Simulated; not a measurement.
# EuBrO under changes of volume

One of the cells (20.569 Å³/atom); the others are scaled copies at fixed shape and fractional positions:

```
Eu Br O
1.0
     3.92400    0.00000    0.00000
     0.00000    3.92400    0.00000
     0.00000    0.00000    8.01500
Eu Br O
2 2 2
Direct
  0.50000 0.00000 0.85500
  0.00000 0.50000 0.14500
  0.50000 0.00000 0.34000
  0.00000 0.50000 0.66000
  0.50000 0.50000 0.00000
  0.00000 0.00000 0.00000
```

| Quantity | Value |
| --- | --- |
| Program | unnamed code |
| Functional | PBE |
| Potentials or basis | built-in PAW |
| Cutoff | 420 eV (not typed: the program's choice for these potentials) |
| k mesh | 7 × 7 × 4 |
| Occupations | fermi-dirac, width 0.05 eV |
| Spin | collinear spin, ferromagnetic start |
| Starting moments | [7.0, 7.0, 0.0, 0.0, 0.0, 0.0] μB |

```tsv
volume (Å³/atom)	energy over the lowest point (meV/atom)	pressure (GPa)	largest force (eV/Å)
19.335	54.66	9.3	1.126
19.746	33.90	7.0	0.856
20.157	18.58	5.0	0.607
20.569	8.17	3.2	0.379
20.980	?	?	?
21.392	0.00	0.1	0.028
21.803	1.41	-1.2	0.199
```

Task: What does the run at 20.980 Å³/atom give?

Result: Energy over the lowest point 2.13 meV/atom; pressure 1.6 GPa; largest force 0.170 eV/Å.

Worked out: A Birch-Murnaghan fit of order 3 (a polynomial in V^(-2/3)) to the other rows has its minimum at 21.43 Å³/atom with B0 = V·E''(V) = 71 GPa and B' = 4.7 at fixed shape and positions, which overstates the stiffness. It gives 2.12 meV/atom at 20.980 Å³/atom, against the run's 2.13, and -dE/dV = 1.6 GPa, against 1.6.

Energies are extrapolated to zero smearing.

Caveats: without U or exact exchange the f levels are misplaced, which can close gaps and shift moments and volumes; forces of over 1 eV/Å show positions far from the minimum, so gaps and moduli don't describe the material at rest (some runs).

Cost: 7 timed runs behind this (PBE single point; inputs of 6 atoms) needed 16 to 17 s of wall time each (median 17 s), on 2 threads of AMD EPYC 7B13 (Zen 3). Launch command: `dft run input.yaml --threads 2 --pin off --max-ram 5120MiB --backend cpu --events-out ev --progress --plain --runs-dir out`. The hosts were shared, and the program was a development build.
